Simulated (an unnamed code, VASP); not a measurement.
# Sn24O48F (start site: F_i (void)) in two plane-wave programs

Wanted: the spread between two codes on one cell, functional and k mesh. Of the first pair: The structure shown is the start of the unnamed-code relaxation below; VASP solves that cell, so the two are compared at the walk's first step.

Calculated with the unnamed code; plane waves, with VASP 6.6.1 beside it; r2SCAN.

## 1. The structure

The cell holds 73 atoms: 24 Sn, 48 O and 1 F. Its edges and angles: a = 9.516 Å, b = 9.516 Å, c = 9.602 Å, α = 90.0°, β = 90.0°, γ = 90.0°. It derives from SnO2 (SnO2 (P4_2/mnm)). Nearest the centre at fractional (0.000, 0.250, 0.750): F73 at 0.05 Å, O33 at 1.86 Å, O35 at 1.88 Å, O60 at 1.90 Å, O58 at 1.94 Å, Sn17 at 2.50 Å, Sn6 at 2.51 Å, Sn12 at 2.52 Å.

## 2. The unnamed code: relaxation, r2SCAN

The unnamed code runs on its PAW soft_1 files.

The two programs are compared at the cell with which this relaxation starts, whose forces are those of its first step.

input.yaml reads:

```yaml
crystal:
  lattice:
    - [9.51550307, 0.0, 0.0]
    - [0.0, 9.51550307, 0.0]
    - [0.0, 0.0, 9.60204439]
  atoms:
    - { symbol: Sn, position: [0.25, 0.25, 0.16666667] }
    - { symbol: Sn, position: [0.0, 0.0, 0.0] }
    - { symbol: O, position: [0.09702862, 0.40297138, 0.16666667] }
    - { symbol: O, position: [0.40297138, 0.09702862, 0.16666667] }
    - { symbol: O, position: [0.15297138, 0.15297138, 0.0] }
    - { symbol: O, position: [0.34702862, 0.34702862, 0.0] }
    - { symbol: Sn, position: [0.25, 0.25, 0.5] }
    - { symbol: Sn, position: [0.0, 0.0, 0.33333333] }
    - { symbol: O, position: [0.09702862, 0.40297138, 0.5] }
    - { symbol: O, position: [0.40297138, 0.09702862, 0.5] }
    - { symbol: O, position: [0.15297138, 0.15297138, 0.33333333] }
    - { symbol: O, position: [0.34702862, 0.34702862, 0.33333333] }
    - { symbol: Sn, position: [0.25, 0.25, 0.83333333] }
    - { symbol: Sn, position: [0.0, 0.0, 0.66666667] }
    - { symbol: O, position: [0.09702862, 0.40297138, 0.83333333] }
    - { symbol: O, position: [0.40297138, 0.09702862, 0.83333333] }
    - { symbol: O, position: [0.15297138, 0.15297138, 0.66666667] }
    - { symbol: O, position: [0.34702862, 0.34702862, 0.66666667] }
    - { symbol: Sn, position: [0.25, 0.75, 0.16666667] }
    - { symbol: Sn, position: [0.0, 0.5, 0.0] }
    - { symbol: O, position: [0.09702862, 0.90297138, 0.16666667] }
    - { symbol: O, position: [0.40297138, 0.59702862, 0.16666667] }
    - { symbol: O, position: [0.15297138, 0.65297138, 0.0] }
    - { symbol: O, position: [0.34702862, 0.84702862, 0.0] }
    - { symbol: Sn, position: [0.25, 0.75, 0.5] }
    - { symbol: Sn, position: [0.0, 0.5, 0.33333333] }
    - { symbol: O, position: [0.09702862, 0.90297138, 0.5] }
    - { symbol: O, position: [0.40297138, 0.59702862, 0.5] }
    - { symbol: O, position: [0.15297138, 0.65297138, 0.33333333] }
    - { symbol: O, position: [0.34702862, 0.84702862, 0.33333333] }
    - { symbol: Sn, position: [0.25, 0.75, 0.83333333] }
    - { symbol: Sn, position: [0.0, 0.5, 0.66666667] }
    - { symbol: O, position: [0.09702862, 0.90297138, 0.83333333] }
    - { symbol: O, position: [0.40297138, 0.59702862, 0.83333333] }
    - { symbol: O, position: [0.15297138, 0.65297138, 0.66666667] }
    - { symbol: O, position: [0.34702862, 0.84702862, 0.66666667] }
    - { symbol: Sn, position: [0.75, 0.25, 0.16666667] }
    - { symbol: Sn, position: [0.5, 0.0, 0.0] }
    - { symbol: O, position: [0.59702862, 0.40297138, 0.16666667] }
    - { symbol: O, position: [0.90297138, 0.09702862, 0.16666667] }
    - { symbol: O, position: [0.65297138, 0.15297138, 0.0] }
    - { symbol: O, position: [0.84702862, 0.34702862, 0.0] }
    - { symbol: Sn, position: [0.75, 0.25, 0.5] }
    - { symbol: Sn, position: [0.5, 0.0, 0.33333333] }
    - { symbol: O, position: [0.59702862, 0.40297138, 0.5] }
    - { symbol: O, position: [0.90297138, 0.09702862, 0.5] }
    - { symbol: O, position: [0.65297138, 0.15297138, 0.33333333] }
    - { symbol: O, position: [0.84702862, 0.34702862, 0.33333333] }
    - { symbol: Sn, position: [0.75, 0.25, 0.83333333] }
    - { symbol: Sn, position: [0.5, 0.0, 0.66666667] }
    - { symbol: O, position: [0.59702862, 0.40297138, 0.83333333] }
    - { symbol: O, position: [0.90297138, 0.09702862, 0.83333333] }
    - { symbol: O, position: [0.65297138, 0.15297138, 0.66666667] }
    - { symbol: O, position: [0.84702862, 0.34702862, 0.66666667] }
    - { symbol: Sn, position: [0.75, 0.75, 0.16666667] }
    - { symbol: Sn, position: [0.5, 0.5, 0.0] }
    - { symbol: O, position: [0.59702862, 0.90297138, 0.16666667] }
    - { symbol: O, position: [0.90297138, 0.59702862, 0.16666667] }
    - { symbol: O, position: [0.65297138, 0.65297138, 0.0] }
    - { symbol: O, position: [0.84702862, 0.84702862, 0.0] }
    - { symbol: Sn, position: [0.75, 0.75, 0.5] }
    - { symbol: Sn, position: [0.5, 0.5, 0.33333333] }
    - { symbol: O, position: [0.59702862, 0.90297138, 0.5] }
    - { symbol: O, position: [0.90297138, 0.59702862, 0.5] }
    - { symbol: O, position: [0.65297138, 0.65297138, 0.33333333] }
    - { symbol: O, position: [0.84702862, 0.84702862, 0.33333333] }
    - { symbol: Sn, position: [0.75, 0.75, 0.83333333] }
    - { symbol: Sn, position: [0.5, 0.5, 0.66666667] }
    - { symbol: O, position: [0.59702862, 0.90297138, 0.83333333] }
    - { symbol: O, position: [0.90297138, 0.59702862, 0.83333333] }
    - { symbol: O, position: [0.65297138, 0.65297138, 0.66666667] }
    - { symbol: O, position: [0.84702862, 0.84702862, 0.66666667] }
    - { symbol: F, position: [0.0, 0.25, 0.75] }
  host:
    repeats: [2, 2, 3]
    atoms:
      - { symbol: Sn, position: [0.5, 0.5, 0.5] }
      - { symbol: Sn, position: [0.0, 0.0, 0.0] }
      - { symbol: O, position: [0.19405723, 0.80594277, 0.5] }
      - { symbol: O, position: [0.80594277, 0.19405723, 0.5] }
      - { symbol: O, position: [0.30594277, 0.30594277, 0.0] }
      - { symbol: O, position: [0.69405723, 0.69405723, 0.0] }
basis:
  ecutwfc: 500
  xc_grid: 2
hamiltonian:
  xc: r2scan
  pseudopotentials: { kind: paw, paw: { folder: soft_1 } }
kpoints:
  mp_grid: { grid: [1, 1, 1], shift: [0.25, 0.25, 0.25] }
magnetization:
  spin_polarized: true
  initial_magnetization: 1
  spin_locking: { lock_magnetization: hard }
scf:
  occupations: { method: fixed }
  max_iter: 60
output:
  forces: true
  charged_corrections:
    epsilon: [4.6, 4.6, 4.91]
    static_epsilon: [13.48, 13.48, 10.42]
    defect_position: [0.0, 0.25, 0.75]
relax:
  f_tol: 0.02
  max_steps: 80
  random_displacement: { amplitude: 0.05, seed: 6962 }
checkpoint:
  write: "../q0_M1.relax.run"
  compress: false
  write_wavefunctions: true
  write_every: 100000
```

Command:

```bash
> dft run input.yaml --threads 4 --pin off --max-ram 15073MiB --backend cpu --events-out ev --progress --plain --runs-dir out
```

Numbers of over 12 decimals in the logs are rounded to 6 here.

The log of the run:

```text
Warning: This run holds its total moment fixed (magnetization.spin_locking.lock_magnetization: hard) and mixes its density by anderson or broyden (scf.mixing.algorithm, typed or taken by auto). Slabs with a fixed moment have converged under broyden above another state at the same moment, at the default mixing steps and at smaller ones, and under scf.lower_state_search: standard, light or off a state that such a mixer [...]
Engine: dft, x86_64-unknown-linux-gnu
Pseudopotentials: kind: paw
Pseudopotential: Sn, paw, valence charge 14, recommended cutoff 500 eV (meta_gga), soft_1/Sn.paw
Pseudopotential: O, paw, valence charge 6, recommended cutoff 500 eV (meta_gga), soft_1/O.paw
Pseudopotential: F, paw, valence charge 7, recommended cutoff 500 eV (meta_gga), soft_1/F.paw
Functional definition: r2SCAN
  parameter k0 = 0.174
  parameter k1 = 0.065
  parameter a1 = 4.9479
  exchange = r2scan_x(k0 = k0, k1 = k1, a1 = a1)
  correlation = r2scan_c
Crystal: 73 atoms, lattice volume = 869.415 Å³
Basis set: ecut = 500 eV, 22119 PW (Γ), exchange–correlation on 144×144×144 points (8 copies of the dense FFT grid, shifted against one another)
Bands: 389, of which v1, the nominal top of the filled ones, is band 316 counted from 1 (315 counted from 0)
Symmetry: 1 space group operations
k-points: 1
Non-local potential: Sn, projectors of the file, l = 0: 2, l = 1: 2, l = 2: 2, l = 3: 1
Non-local potential: O, projectors of the file, l = 0: 2, l = 1: 2, l = 2: 1
Non-local potential: F, projectors of the file, l = 0: 2, l = 1: 2, l = 2: 1
PAW form: soft (Blöchl's): semilocal exchange-correlation on the pseudo side does not see the compensation charge
PAW frozen core: Sn, regenerated for the run's functional (the file was generated under x = pbe(κ = 0.804, μ = 0.219515), c = pbe(β = 0.066725))
PAW frozen core: O, regenerated for the run's functional (the file was generated under x = pbe(κ = 0.804, μ = 0.219515), c = pbe(β = 0.066725))
PAW frozen core: F, regenerated for the run's functional (the file was generated under x = pbe(κ = 0.804, μ = 0.219515), c = pbe(β = 0.066725))
PAW one-centre angular grid: Sn, 590 points (default); XC on 160 Gauss nodes
PAW one-centre angular grid: O, 302 points (default); XC on 160 Gauss nodes
PAW one-centre angular grid: F, 302 points (default); XC on 160 Gauss nodes
Initial density: superposition of atomic densities (chi_scale 0.1, normalization cell, long waves kept (reshape's long-wave potential 0.57 eV rms))
Starting moments: Σ|m| = 1 μB on 73 of 73 sites
Initial wavefunctions: pseudopotential atomic-orbital guess
Functional: x = r2scan, c = r2scan; τ floored in thin density (d = 2e-4 eV/Å³)
SCF iter   1: F=—  HF=-173055.868371 eV  |F-HF|=—  |Δ(HF+E_count)|=         —  Δρ=7.83e-2 (↑7.81e-2 ↓7.83e-2)  dr2=3.31e2  dr2_τ=3.07e0  dr2_m=9.02e-3  M=1.000 μB ∫|m|=1.015 μB  β_m=1.20  ethr=3.10e-3  ⟨swp⟩=4.0  Hψ=2516  notcnv=0  defer=142
preconditioner: auto → Resta (q_TF=auto, 2.586 Å⁻¹)  ε∞=3.2  [insulator: Δε(μ)=0.052 eV  Ē_g=21.146 eV  n_scr=250 (ndim 8)  ℏωp=31.6 eV  f_vac=0.000  ε∞_Penn≈3.2]
spin=Collinear: Resta preconditioning applied to the charge; magnetization (m = ρ↑ − ρ↓) channel mixes plain (no charge-response kernel on spin).
SCF iter   2: F=—  HF=-173037.044026 eV  |F-HF|=—  |Δ(HF+E_count)|=    1.88e1  Δρ=4.41e-2 (↑4.41e-2 ↓4.33e-2)  dr2=4.92e1  dr2_τ=1.55e0  dr2_m=4.41e-2  M=1.000 μB ∫|m|=1.071 μB  β_m=1.20  ethr=3.10e-3  ⟨swp⟩=4.0  Hψ=2416  notcnv=0  defer=143  κ⁻¹=1.0e0(r=1)
SCF iter   3: F=—  HF=-173031.790848 eV  |F-HF|=—  |Δ(HF+E_count)|=    5.25e0  Δρ=2.94e-2 (↑2.94e-2 ↓2.80e-2)  dr2=1.82e1  dr2_τ=1.96e-1  dr2_m=5.45e-1  M=1.000 μB ∫|m|=1.230 μB  β_m=1.20  ethr=3.10e-3  ⟨swp⟩=2.5  Hψ=1482  notcnv=0  defer=141  κ⁻¹=1.3e-2(r=2)
SCF iter   4: F=—  HF=-173030.366843 eV  |F-HF|=—  |Δ(HF+E_count)|=    1.42e0  Δρ=1.63e-2 (↑1.63e-2 ↓1.63e-2)  dr2=5.19e0  dr2_τ=7.40e-2  dr2_m=1.29e-1  M=1.000 μB ∫|m|=1.202 μB  β_m=1.20  ethr=2.89e-3  ⟨swp⟩=2.5  Hψ=1482  notcnv=0  defer=141  κ⁻¹=9.6e-3(r=3)
SCF iter   5: F=—  HF=-173031.125210 eV  |F-HF|=—  |Δ(HF+E_count)|=   7.58e-1  Δρ=1.25e-2 (↑1.12e-2 ↓1.25e-2)  dr2=2.57e0  dr2_τ=6.10e-2  dr2_m=1.09e-1  M=1.000 μB ∫|m|=1.274 μB  β_m=1.20  ethr=8.23e-4  ⟨swp⟩=3.5  Hψ=1484  notcnv=0  defer=142  κ⁻¹=9.2e-4(r=4)
[...]
--- Relaxed structure (10 steps of the walk, 9 accepted, 0 SCFs on fresh bases) ---
  F+E_penalty+E_count = -173036.34673260 eV   max|allowed force component| = 1.189e-2 eV/Å
  atoms:
    - { symbol: Sn, position: [0.248282, 0.247694, 0.167492] }
    - { symbol: Sn, position: [-0.00145658, -0.00118314, 0.00105058] }
    - { symbol: O, position: [0.097125, 0.402385, 0.167512] }
    - { symbol: O, position: [0.400761, 0.094337, 0.167519] }
    - { symbol: O, position: [0.151185, 0.153786, -0.00170436] }
    - { symbol: O, position: [0.348610, 0.345770, 0.00381171] }
    - { symbol: Sn, position: [0.254224, 0.251381, 0.499163] }
    - { symbol: Sn, position: [-0.00140778, -0.00116256, 0.333971] }
    - { symbol: O, position: [0.107859, 0.412131, 0.497377] }
    - { symbol: O, position: [0.408409, 0.099418, 0.499622] }
    - { symbol: O, position: [0.151194, 0.153843, 0.336760] }
    - { symbol: O, position: [0.348603, 0.345730, 0.331195] }
    - { symbol: Sn, position: [0.254230, 0.251332, 0.835913] }
    - { symbol: Sn, position: [-0.00358806, 0.00163854, 0.667537] }
    - { symbol: O, position: [0.107804, 0.412002, 0.837709] }
    - { symbol: O, position: [0.408406, 0.099340, 0.835385] }
    - { symbol: O, position: [0.181298, 0.128288, 0.667537] }
    - { symbol: O, position: [0.345883, 0.348273, 0.667547] }
    - { symbol: Sn, position: [0.250928, 0.752626, 0.167543] }
    - { symbol: Sn, position: [0.00161578, 0.501204, 0.00109098] }
    - { symbol: O, position: [0.098522, 0.905893, 0.167512] }
    - { symbol: O, position: [0.403035, 0.598645, 0.167523] }
    - { symbol: O, position: [0.152281, 0.656286, 0.00262716] }
    - { symbol: O, position: [0.347218, 0.848136, -0.000121956] }
    - { symbol: Sn, position: [0.248772, 0.750954, 0.500717] }
    - { symbol: Sn, position: [0.00162483, 0.501213, 0.333921] }
    - { symbol: O, position: [0.094701, 0.903059, 0.501110] }
    - { symbol: O, position: [0.401967, 0.597758, 0.500516] }
    - { symbol: O, position: [0.152241, 0.656300, 0.332433] }
    - { symbol: O, position: [0.347282, 0.848184, 0.335122] }
    - { symbol: Sn, position: [0.248778, 0.750884, 0.834262] }
    - { symbol: Sn, position: [0.0037931, 0.498410, 0.667563] }
    - { symbol: O, position: [0.094690, 0.902978, 0.833948] }
    - { symbol: O, position: [0.401999, 0.597734, 0.834485] }
    - { symbol: O, position: [0.152748, 0.655053, 0.667482] }
    - { symbol: O, position: [0.347128, 0.847648, 0.667481] }
    - { symbol: Sn, position: [0.751973, 0.252337, 0.167480] }
    - { symbol: Sn, position: [0.501198, -0.000674243, 0.00135998] }
[...]
- { symbol: Sn, position: [0.745930, 0.248650, 0.499153] }
    - { symbol: Sn, position: [0.501271, -0.000640695, 0.333688] }
[...]
- { symbol: Sn, position: [0.745920, 0.248716, 0.835875] }
    - { symbol: Sn, position: [0.500625, -0.00134017, 0.667468] }
[...]
- { symbol: Sn, position: [0.749242, 0.747432, 0.167561] }
    - { symbol: Sn, position: [0.499011, 0.500707, 0.00140825] }
[...]
- { symbol: Sn, position: [0.751445, 0.749082, 0.500749] }
    - { symbol: Sn, position: [0.498972, 0.500662, 0.333660] }
    - { symbol: O, position: [0.598274, 0.902243, 0.500523] }
    - { symbol: O, position: [0.905498, 0.596944, 0.501100] }
    - { symbol: O, position: [0.652954, 0.651825, 0.335166] }
    - { symbol: O, position: [0.847955, 0.843755, 0.332428] }
    - { symbol: Sn, position: [0.751414, 0.749155, 0.834250] }
    - { symbol: Sn, position: [0.499545, 0.501384, 0.667473] }
    - { symbol: O, position: [0.598184, 0.902263, 0.834459] }
    - { symbol: O, position: [0.905461, 0.597018, 0.833964] }
    - { symbol: O, position: [0.653052, 0.652380, 0.667518] }
    - { symbol: O, position: [0.847463, 0.844985, 0.667493] }
    - { symbol: F, position: [0.000230886, 0.249988, 0.667373] }
```

Elapsed: 11 min, on 4 threads of Intel Xeon Platinum 8259CL at 2.50GHz (Skylake/Cascade Lake), shared host; peak memory 5 GiB.

The column dr2 measures how far the density is from self-consistency, as an energy; F and HF (Harris–Foulkes) agree once it is small.

[end of part 1 of 2]

[Lines on the potential files, build, host, timing and source positions are cut from VASP's logs without a mark.]

[Logs are printed without paths, hosts, clocks, repeated set-up lines and the standing remarks that a program may print on its own settings, such as how far it seeks lower states.]

[Hosts, paths, dates, database ids (printed as entryN), source tags and the programs' standing remarks are cut or masked in the printed files.]

[VASP runs that did not converge can be left out without a line of their own.]
